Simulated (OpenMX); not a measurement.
# TlBr (Pm-3m) in OpenMX: notebook, part 2 of 2

OpenMX 3.8.5.

## (3) Single point, LDA, 31.52 Å³/atom

Contents of TlBr.dat:

```
System.CurrrentDirectory             ./
System.Name                          TlBr
DATA.PATH                            ./DFT_DATA13
level.of.stdout                      1
level.of.fileout                     0
Species.Number                       2
<Definition.of.Atomic.Species
  Tl  Tl8.0-s3p2d2f1         Tl_CA13
  Br  Br7.0-s3p2d2           Br_CA13
Definition.of.Atomic.Species>

Atoms.Number                         2
Atoms.SpeciesAndCoordinates.Unit     FRAC
<Atoms.SpeciesAndCoordinates
    1  Tl    0.0000000000    0.0000000000    0.0000000000   9.500  9.500
    2  Br    0.5000000000    0.5000000000    0.5000000000   3.500  3.500
Atoms.SpeciesAndCoordinates>

Atoms.UnitVectors.Unit               Ang
<Atoms.UnitVectors
     3.9800000000    0.0000000000    0.0000000000
     0.0000000000    3.9800000000    0.0000000000
     0.0000000000    0.0000000000    3.9800000000
Atoms.UnitVectors>

scf.XcType                           LDA
scf.SpinPolarization                 off
scf.ElectronicTemperature            580.226
scf.energycutoff                     500.0
scf.maxIter                          100
scf.EigenvalueSolver                 band
scf.Kgrid                            7 7 7
scf.Mixing.Type                      rmm-diisk
scf.Init.Mixing.Weight               0.05
scf.Min.Mixing.Weight                0.001
scf.Max.Mixing.Weight                0.3
scf.Mixing.History                   25
scf.Mixing.StartPulay                8
scf.criterion                        1.0e-8
MD.Type                              nomd
```

Potentials or basis: OpenMX 2013 LDA set, Tl8.0-s3p2d2f1, Br7.0-s3p2d2, fixed grid of 54 × 54 × 54 points.

Command:

```console
$ openmx TlBr.dat -nt 1 > TlBr.std
```

The run converged. Its results:

| Item | Value |
| --- | --- |
| Free energy | -4117.1005 eV |
| Band gap on the k mesh | 2.11 eV, direct |
| Mulliken charges | Tl +0.13; Br -0.13 e |

Caveat: the basis has few d functions beyond the semicore shells, which can make volumes several per cent too large; Mulliken charges move with the basis; spin-orbit coupling is left out, which as a rule narrows the gap of such compounds by several tenths of an eV; an odd mesh through Γ misses points on the zone boundary, where band edges often lie; the basis of atomic orbitals isn't converged, which shifts pressures, moduli and gaps.

## (4) Single point, LDA, 30.89 Å³/atom (volume scaled by 0.98)

TlBr.dat: that of step 3 with these lines changed.

```diff
@@ -20,5 +20,5 @@
 <Atoms.UnitVectors
-     3.9800000000    0.0000000000    0.0000000000
-     0.0000000000    3.9800000000    0.0000000000
-     0.0000000000    0.0000000000    3.9800000000
+     3.9532877857    0.0000000000    0.0000000000
+     0.0000000000    3.9532877857    0.0000000000
+     0.0000000000    0.0000000000    3.9532877857
 Atoms.UnitVectors>
@@ -28,3 +28,2 @@
 scf.ElectronicTemperature            580.226
-scf.energycutoff                     500.0
 scf.maxIter                          100
@@ -40 +39,3 @@
 MD.Type                              nomd
+scf.Ngrid                            54 54 54
+scf.energycutoff                     500.0
```

Command:

```console
$ openmx TlBr.dat -nt 1 > TlBr.std
```

Hardware: 1 thread of Arm Neoverse V2, shared host.

The run converged. Its results:

```
Free energy            : -4117.1173 eV
Band gap on the k mesh : 2.09 eV, direct
Mulliken charges       : Tl +0.14; Br -0.14 e
```

Caveat: the basis has few d functions beyond the semicore shells, which can make volumes several per cent too large; Mulliken charges move with the basis; spin-orbit coupling is left out, which as a rule narrows the gap of such compounds by several tenths of an eV; an odd mesh through Γ misses points on the zone boundary, where band edges often lie; the basis of atomic orbitals isn't converged, which shifts pressures, moduli and gaps.

## (5) Single point, LDA, 32.15 Å³/atom (volume scaled by 1.02)

TlBr.dat: that of step 4 with these lines changed.

```diff
@@ -20,5 +20,5 @@
 <Atoms.UnitVectors
-     3.9532877857    0.0000000000    0.0000000000
-     0.0000000000    3.9532877857    0.0000000000
-     0.0000000000    0.0000000000    3.9532877857
+     4.0063583840    0.0000000000    0.0000000000
+     0.0000000000    4.0063583840    0.0000000000
+     0.0000000000    0.0000000000    4.0063583840
 Atoms.UnitVectors>
```

Command:

```console
$ openmx TlBr.dat -nt 1 > TlBr.std
```

Hardware: 1 thread of Arm Neoverse V2, shared host.

Results (log left out):

```
Free energy            : -4117.0811 eV
Band gap on the k mesh : 2.13 eV, direct
Mulliken charges       : Tl +0.13; Br -0.13 e
```

Caveat: the basis has few d functions beyond the semicore shells, which can make volumes several per cent too large; Mulliken charges move with the basis; spin-orbit coupling is left out, which as a rule narrows the gap of such compounds by several tenths of an eV; an odd mesh through Γ misses points on the zone boundary, where band edges often lie; the basis of atomic orbitals isn't converged, which shifts pressures, moduli and gaps.

## (6) Single point, LDA, 30.26 Å³/atom (volume scaled by 0.96)

TlBr.dat: that of step 5 with these lines changed.

```diff
@@ -20,5 +20,5 @@
 <Atoms.UnitVectors
-     4.0063583840    0.0000000000    0.0000000000
-     0.0000000000    4.0063583840    0.0000000000
-     0.0000000000    0.0000000000    4.0063583840
+     3.9262096223    0.0000000000    0.0000000000
+     0.0000000000    3.9262096223    0.0000000000
+     0.0000000000    0.0000000000    3.9262096223
 Atoms.UnitVectors>
```

Potentials or basis: OpenMX 2013 LDA set, Tl8.0-s3p2d2f1, Br7.0-s3p2d2, fixed grid of 54 × 54 × 54 points.

Command:

```console
$ openmx TlBr.dat -nt 1 > TlBr.std
```

Hardware: 1 thread of Arm Neoverse V2, shared host.

The run converged. Its results:

- Free energy: -4117.1308 eV
- Band gap on the k mesh: 2.06 eV, direct
- Mulliken charges: Tl +0.15; Br -0.15 e

Caveat: the basis has few d functions beyond the semicore shells, which can make volumes several per cent too large; Mulliken charges move with the basis; spin-orbit coupling is left out, which as a rule narrows the gap of such compounds by several tenths of an eV; an odd mesh through Γ misses points on the zone boundary, where band edges often lie; the basis of atomic orbitals isn't converged, which shifts pressures, moduli and gaps.

## (7) Single point, LDA, 32.78 Å³/atom (volume scaled by 1.04)

TlBr.dat: that of step 6 with these lines changed.

```diff
@@ -20,5 +20,5 @@
 <Atoms.UnitVectors
-     3.9262096223    0.0000000000    0.0000000000
-     0.0000000000    3.9262096223    0.0000000000
-     0.0000000000    0.0000000000    3.9262096223
+     4.0323744272    0.0000000000    0.0000000000
+     0.0000000000    4.0323744272    0.0000000000
+     0.0000000000    0.0000000000    4.0323744272
 Atoms.UnitVectors>
```

Command:

```console
$ openmx TlBr.dat -nt 1 > TlBr.std
```

The run converged. Its results:

- Free energy: -4117.0595 eV
- Band gap on the k mesh: 2.16 eV, direct
- Mulliken charges: Tl +0.12; Br -0.12 e

Caveat: the basis has few d functions beyond the semicore shells, which can make volumes several per cent too large; Mulliken charges move with the basis; spin-orbit coupling is left out, which as a rule narrows the gap of such compounds by several tenths of an eV; an odd mesh through Γ misses points on the zone boundary, where band edges often lie; the basis of atomic orbitals isn't converged, which shifts pressures, moduli and gaps.

## (8) Single point, LDA, 29.63 Å³/atom (volume scaled by 0.94)

TlBr.dat: that of step 7 with these lines changed.

```diff
@@ -20,5 +20,5 @@
 <Atoms.UnitVectors
-     4.0323744272    0.0000000000    0.0000000000
-     0.0000000000    4.0323744272    0.0000000000
-     0.0000000000    0.0000000000    4.0323744272
+     3.8987527127    0.0000000000    0.0000000000
+     0.0000000000    3.8987527127    0.0000000000
+     0.0000000000    0.0000000000    3.8987527127
 Atoms.UnitVectors>
```

Command:

```console
$ openmx TlBr.dat -nt 1 > TlBr.std
```

The run converged. Its results:

| Item | Value |
| --- | --- |
| Free energy | -4117.1404 eV |
| Band gap on the k mesh | 2.04 eV, direct |
| Mulliken charges | Tl +0.16; Br -0.16 e |

Caveat: the basis has few d functions beyond the semicore shells, which can make volumes several per cent too large; Mulliken charges move with the basis; spin-orbit coupling is left out, which as a rule narrows the gap of such compounds by several tenths of an eV; an odd mesh through Γ misses points on the zone boundary, where band edges often lie; the basis of atomic orbitals isn't converged, which shifts pressures, moduli and gaps.

## (9) Single point, LDA, 33.41 Å³/atom (volume scaled by 1.06)

TlBr.dat: that of step 8 with these lines changed.

```diff
@@ -20,5 +20,5 @@
 <Atoms.UnitVectors
-     3.8987527127    0.0000000000    0.0000000000
-     0.0000000000    3.8987527127    0.0000000000
-     0.0000000000    0.0000000000    3.8987527127
+     4.0580590332    0.0000000000    0.0000000000
+     0.0000000000    4.0580590332    0.0000000000
+     0.0000000000    0.0000000000    4.0580590332
 Atoms.UnitVectors>
```

Potentials or basis: OpenMX 2013 LDA set, Tl8.0-s3p2d2f1, Br7.0-s3p2d2, fixed grid of 54 × 54 × 54 points.

Command:

```console
$ openmx TlBr.dat -nt 1 > TlBr.std
```

Results (log left out):

```
Free energy            : -4117.0362 eV
Band gap on the k mesh : 2.18 eV, direct
Mulliken charges       : Tl +0.12; Br -0.12 e
```

Caveat: the basis has few d functions beyond the semicore shells, which can make volumes several per cent too large; Mulliken charges move with the basis; spin-orbit coupling is left out, which as a rule narrows the gap of such compounds by several tenths of an eV; an odd mesh through Γ misses points on the zone boundary, where band edges often lie; the basis of atomic orbitals isn't converged, which shifts pressures, moduli and gaps.

## (10) Equation of state, LDA

Potentials or basis: OpenMX 2013 LDA set, Tl8.0-s3p2d2f1, Br7.0-s3p2d2, fixed grid of 54 × 54 × 54 points.

This step only gathers the single runs of the series.

Results:

| Item | Value |
| --- | --- |
| Equilibrium volume | 28.76 Å³/atom (rough: see the caveat) |
| Bulk modulus | 35 GPa (rough) |

Energy against volume, from the lowest point:
| volume (Å³/atom) | energy (meV/atom) |
| --- | --- |
| 29.631 | 0.00 |
| 30.262 | 4.80 |
| 30.892 | 11.57 |
| 31.522 | 19.96 |
| 32.153 | 29.66 |
| 32.783 | 40.48 |
| 33.414 | 52.12 |

Caveat: the basis has few d functions beyond the semicore shells, which can make volumes several per cent too large; the minimum lies near or beyond the end of the volumes run; volumes in these bases differ from converged ones by about 1 %, for some elements by several; the basis of atomic orbitals isn't converged, which shifts pressures, moduli and gaps. The run has no spin-orbit coupling, so splittings on Tl are missing.
